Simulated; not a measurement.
Mg3ZnO4 (Cmmm) from a database of computed structures at its r2SCAN geometry, run at 2 levels of theory. Calculated for a static, non-magnetic cell.

The HSE06 input:
```yaml
crystal:
  lattice:
    - [2.9825830569, -4.2200890003, 0.0]
    - [2.9825830569, 4.2200890003, 0.0]
    - [0.0, 0.0, 2.9871596289]
  atoms:
    - { symbol: Mg, position: [0.5, 0.5, 0.0] }
    - { symbol: Mg, position: [0.0, 0.5, 0.5] }
    - { symbol: Mg, position: [0.5, 0.0, 0.5] }
    - { symbol: Zn, position: [0.0, 0.0, 0.0] }
    - { symbol: O, position: [0.2526366812, 0.7473633188, 0.0] }
    - { symbol: O, position: [0.7452404519, 0.7452404519, 0.5] }
    - { symbol: O, position: [0.2547595481, 0.2547595481, 0.5] }
    - { symbol: O, position: [0.7473633188, 0.2526366812, 0.0] }
kpoints:
  mp_grid: { grid: [4, 4, 6] }
  band_path:
    path:
      - [0.0, 0.0, 0.0]
      - [-0.5, 0.5, 0.0]
      - [-0.3748768345, 0.6251231655, 0.0]
      - [0.3748768345, 0.3748768345, 0.0]
      - [0.0, 0.0, 0.5]
      - [0.3748768345, 0.3748768345, 0.5]
      - [-0.3748768345, 0.6251231655, 0.5]
      - [-0.5, 0.5, 0.5]
      - [0.0, 0.5, 0.0]
    npoints: 1
hamiltonian:
  xc: hse06
scf:
  occupations: { method: fixed }
  n_extra_bands: 6
output:
  forces: true
  stress: true
  eigenvalues: true
```

Main results, then, where recorded, the levels near the gap in eV from the Fermi energy (columns number the bands from 0), one row a point of the path (Γ, Y, C₀, Σ₀, Z, A₀, E₀, T, S):
```
Crystal: 8 atoms, lattice volume = 75.197 Å³
Symmetry: 8 space group operations
Space group: Cmmm (ITA 65)
```
```
Basis set: ecut = 420 eV, 1435 PW (Γ)
k-points: 28 of 96
Exchange kernel: α = 0.2500, screened, ω = 0.2079 Å⁻¹, Wigner–Seitz truncation, v(0) = 1044.5719 eV·Å³, q-mesh 4×4×6
hybrid outer 1: dexx = +2.432e-2 eV, tail = 1.54e-4 eV
hybrid outer 2: dexx = +1.370e-6 eV, tail = 4.79e-8 eV, Δε = 4.76e-3 eV, ΔF = 6.46e-3 eV/Å
hybrid SCF converged: 2 outer / 12 inner (+2 warm-up)
Free energy (F): -11369.510083 eV
Fermi energy:    7.455795 eV
--- Forces (eV/Å), atoms counted from 1 ---
  atom   1  Mg      0.00000      0.00000      0.00000
  atom   2  Mg      0.00000      0.00000      0.00000
  atom   3  Mg      0.00000      0.00000      0.00000
  atom   4  Zn      0.00000      0.00000      0.00000
  atom   5  O       0.00000      0.00556      0.00000
  atom   6  O       0.00270      0.00000      0.00000
  atom   7  O     -0.00270      0.00000      0.00000
  atom   8  O       0.00000    -0.00556      0.00000
--- Stress (GPa, compression-positive) ---
       -0.033003       0.000000       0.000000
        0.000000      -0.069655       0.000000
        0.000000       0.000000      -0.090257
  P = ⅓ Tr σ = -0.0643 GPa (-0.643 kbar)
```
```tsv
band_29	band_30	band_31	band_32	band_33	band_34	band_35
-0.327	-0.322	-0.165	-0.049	5.291	8.919	9.139
-0.998	-0.958	-0.882	-0.163	8.200	9.565	10.641
-1.037	-0.948	-0.788	-0.096	8.231	9.681	9.709
-1.037	-0.948	-0.788	-0.096	8.231	9.681	9.709
-1.903	-1.526	-0.987	-0.051	9.869	10.500	12.159
-1.283	-1.067	-0.552	-0.148	9.093	9.493	9.732
-1.283	-1.067	-0.552	-0.148	9.093	9.493	9.732
-0.975	-0.884	-0.053	-0.030	8.793	8.870	9.164
-0.715	-0.708	-0.032	0.000	7.569	8.328	10.832
```

With HSE06 the valence top lies at S and the conduction bottom at Γ, 5.29 eV higher; the smallest vertical gap, at Γ, is 5.34 eV.

PBE0. Against the first input these blocks differ (the band path and keys that only write files left aside):
```yaml
hamiltonian:
  xc: pbe0
```

```
Basis set: ecut = 420 eV, 1435 PW (Γ)
k-points: 28 of 96
hybrid outer 1: dexx = +3.096e-2 eV, tail = 2.00e-4 eV
hybrid outer 2: dexx = +1.681e-6 eV, tail = 8.36e-8 eV, Δε = 5.06e-3 eV, ΔF = 5.92e-3 eV/Å
hybrid outer 3: dexx = +1.411e-9 eV, tail = 1.18e-9 eV, Δε = 6.19e-5 eV, ΔF = 1.56e-4 eV/Å
hybrid SCF converged: 3 outer / 14 inner (+2 warm-up)
Free energy (F): -11370.429702 eV
Fermi energy:    7.061376 eV
--- Forces (eV/Å), atoms counted from 1 ---
  atom   1  Mg      0.00000      0.00000      0.00000
  atom   2  Mg      0.00000      0.00000      0.00000
  atom   3  Mg      0.00000      0.00000      0.00000
  atom   4  Zn      0.00000      0.00000      0.00000
  atom   5  O       0.00000      0.00962      0.00000
  atom   6  O       0.00868      0.00000      0.00000
  atom   7  O     -0.00868      0.00000      0.00000
  atom   8  O       0.00000    -0.00962      0.00000
--- Stress (GPa, compression-positive) ---
        0.003179       0.000000       0.000000
        0.000000      -0.031661       0.000000
        0.000000       0.000000      -0.050066
  P = ⅓ Tr σ = -0.0262 GPa (-0.262 kbar)
```
```tsv
band_29	band_30	band_31	band_32	band_33	band_34	band_35
-0.323	-0.318	-0.166	-0.050	6.023	9.672	9.894
-1.005	-0.964	-0.888	-0.166	8.969	10.339	11.412
-1.044	-0.954	-0.796	-0.098	9.000	10.451	10.483
-1.044	-0.954	-0.796	-0.098	9.000	10.451	10.483
-1.917	-1.541	-0.994	-0.054	10.642	11.270	12.931
-1.292	-1.073	-0.558	-0.150	9.857	10.252	10.491
-1.292	-1.073	-0.558	-0.150	9.857	10.252	10.491
-0.981	-0.890	-0.053	-0.030	9.554	9.622	9.919
-0.718	-0.711	-0.031	0.000	8.331	9.087	11.600
```

The PBE0 gap is indirect, 6.02 eV (S to Γ), below the direct gap of 6.07 eV at Γ. The mean stress, 0.0 GPa, is small, and the program warns that its thresholds are loose for a hybrid's stress.

Totals of different functionals can't be compared.

The meshes of the hybrids are coarse, so their gaps aren't converged to the digits shown.

Wall times with 8 atoms in the input: PBE band structure, 8.7 s; PBE relaxation, 19 s; r2SCAN relaxation, 60 s; HSE06 single point, 3.3 min; PBE0 single point, 3.4 min. They ran on 4 threads of Intel Xeon at 2.5 GHz (Skylake/Cascade Lake). Launch command: `dft run input.yaml --threads 4 --pin off --max-ram 6451MiB --backend cpu --events-out ev --progress --plain --runs-dir out`. Each time covers all that its run computed. The hosts were shared, so the times are rough. The program was a development build.
